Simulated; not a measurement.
Take a crystal in which Ge has been replaced by C on all its sites, with the cell rescaled by a rough guess (in some cases also distorted within its space group) and nothing relaxed:

```cif
data_structure
_symmetry_space_group_name_H-M 'P 1'
_symmetry_Int_Tables_number 1
_cell_length_a 3.4393
_cell_length_b 3.4393
_cell_length_c 6.1965
_cell_angle_alpha 90.000
_cell_angle_beta 90.000
_cell_angle_gamma 120.000
_cell_volume 63.48
loop_
_atom_site_label
_atom_site_type_symbol
_atom_site_fract_x
_atom_site_fract_y
_atom_site_fract_z
_atom_site_occupancy
Si1 Si 0.66667 0.33333 0.85135 1
Si2 Si 0.33333 0.66667 0.35135 1
C1 C 0.66667 0.33333 0.52364 1
C2 C 0.33333 0.66667 0.02364 1
```

Level of theory: DFT PBE, scalar-relativistic, plane waves, PAW.

Cutoff 420 eV; k points 12×12×6 on the computed 4-atom cell (Γ-centred); Gaussian smearing, width 0.01 eV; no spin polarisation.

Task: Will this cell want to expand or contract, and how hard?

Result: The pressure is -35.8 GPa (positive in compression), so the cell would contract.

Task: Is it a metal on this mesh?

Result: No: the gap is 0.05 eV, the least direct gap 0.05 eV.

Task: What is its energy against the elements in their standard states?

Result: +1.001 eV/atom at this unrelaxed geometry, with the elements in the same functional.

Timing: 3 timed runs behind this (inputs of 2 to 4 atoms) took 1.4 to 11 s of wall time each, on one thread (processor not recorded). For example: PBE single point, 11 s. Launch command of the longest: `dft run input.yaml --threads 1 --pin off --max-ram 1331MiB --backend cpu --events-out ev --progress --plain --runs-dir out`. The program was a development build.
